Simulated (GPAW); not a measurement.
Runs of GPAW 26.7.0 on BiClO. It takes space group P4/nmm (No. 129, tetragonal). Conventional cell: a = 3.886 Å, b = 3.886 Å, c = 7.349 Å, α = 90.00°, β = 90.00°, γ = 90.00°. Around Bi (site symmetry 4mm) lie 4 O at 2.31 Å. Around Cl (site symmetry 4mm) lie 5 Bi at 3.06 to 3.50 Å and 4 O at 3.24 Å and 4 Cl at 3.50 Å. Around O (site symmetry -4m2) lie 4 Bi at 2.31 Å. 

```csv
task,level,potentials or basis,cell,k mesh,cutoff (eV),smearing,band path,band points,optimizer,fmax,max steps,gap on the mesh (eV),pressure (GPa),V0 of scaled cells (Å³/atom),B0 (GPa),largest force (eV/Å)
band structure,r2SCAN,"GPAW PAW data sets (gpaw-data 1.2.1), pw",as given,5 × 5 × 3,800,fermi-dirac 0.05 eV,"GXMGZRAZ,XR,MA",100,-,-,-,3.14,1.4,-,-,0.04
relaxation of cell and atoms,r2SCAN+D3(BJ),"GPAW PAW data sets (gpaw-data 1.2.1), pw",relaxed,4 × 4 × 3,800,fermi-dirac 0.05 eV,-,-,BFGS,0.05 eV/Å,40,3.22,0.2,-,-,0.04
band structure,PBEsol,"PAW data sets generated in the run's folder for this functional, pw",as given,5 × 5 × 3,800,fermi-dirac 0.05 eV,"GXMGZRAZ,XR,MA",100,-,-,-,(a),-0.5,-,-,0.09
single point,PBEsol,"PAW data sets generated in the run's folder for this functional, pw",as given,7 × 7 × 4,800,fermi-dirac 0.05 eV,-,-,-,-,-,2.48,-0.5,-,-,0.09
equation of state,PBEsol,"PAW data sets generated in the run's folder for this functional, pw",as given,7 × 7 × 4,800,fermi-dirac 0.05 eV,-,-,-,-,-,-,-,18.42,101,-
dielectric tensor,LDA,"the program's PAW data sets (release 1.2.1) made for this functional, pw",as given,6 × 6 × 3,600,fermi-dirac 0.001 eV,-,-,-,-,-,2.63,-,-,-,-
band structure,LDA,"the program's PAW data sets (release 1.2.1) made for this functional, pw",as given,5 × 5 × 3,800,fermi-dirac 0.05 eV,"GXMGZRAZ,XR,MA",100,-,-,-,2.57,-3.5,-,-,0.16
equation of state,LDA,"the program's PAW data sets (release 1.2.1) made for this functional, pw",as given,5 × 5 × 3,800,fermi-dirac 0.05 eV,-,-,-,-,-,-,-,17.88,(b),-
```

Alike in all rows: no spin polarisation.

Question: Estimate the missing entries.

Answer: (a) 2.60; (b) 109.

Caveats: spin-orbit coupling is left out, which as a rule narrows the gap of such compounds by several tenths of an eV (some runs); the mesh misses the band edges, which the band path finds closer together (some runs); an odd mesh through Γ misses points on the zone boundary, where band edges often lie (some runs); the PAW data sets were made with another functional, which shifts forces and pressure a little (some runs); the cell was scaled at fixed shape and fractional positions, which overstates the stiffness of a crystal with free parameters, most of all of layers and chains (some runs); spin-orbit coupling is left out, which moves the levels of the heavy elements (some runs); the real-space grid changes only in steps as the cell moves (some runs).

A k mesh can miss the band edges, and the runs leave out spin-orbit coupling on Bi.

Not every run made on this cell is shown here.

Run times: 8 timed runs behind this (inputs of 6 atoms) took 2.8 to 16 min of wall time each (median 6.9 min), on 1 to 4 threads or MPI ranks of various AMD EPYC and Arm Neoverse processors. Among them: PBEsol single point, 2.8 min on one thread; r2SCAN+D3(BJ) cell relaxation, 3.2 min on one thread; PBEsol equation of state, 5.9 min on 4 MPI ranks; LDA band structure, 7.3 min on one thread; PBEsol band structure, 7.4 min on one thread; r2SCAN band structure, 16 min on one thread. This isn't a like-for-like benchmark. The hosts were shared with other jobs, which can slow a run.
